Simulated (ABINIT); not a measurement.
TlBr:

```
CELL_PARAMETERS angstrom
3.98000 0.00000 0.00000
0.00000 3.98000 0.00000
0.00000 0.00000 3.98000
ATOMIC_POSITIONS crystal
Tl 0.00000 0.00000 0.00000
Br 0.50000 0.50000 0.50000
```

Base run:

| Quantity | Value |
| --- | --- |
| Program | ABINIT 10.8.3 (patched build) |
| Functional | PBEsol |
| Potentials or basis | JTH PAW PBE v2.0 |
| Cutoff | 463 eV |
| k mesh | 7 × 7 × 7 |
| Occupations | fermi-dirac, width 0.05 eV |
| Spin | no spin polarisation |

Its results: band gap on the k mesh 2.19 eV, direct.

Problem. The run is repeated on the same cell with these changes: functional from PBEsol to rPW86PBE. What comes out?

Solution. Band gap on the k mesh 2.26 eV, direct.

Caveats: spin-orbit coupling is left out, which as a rule narrows the gap of such compounds by several tenths of an eV; an odd mesh through Γ misses points on the zone boundary, where band edges often lie.

Wall time of the runs with 2 atoms in the input: rPW86PBE band structure, 46 s on one thread of Arm Neoverse V2; PBEsol band structure, 46 s on one thread of Arm Neoverse V1. Each time covers all that its run computed. The hosts were shared with other jobs.
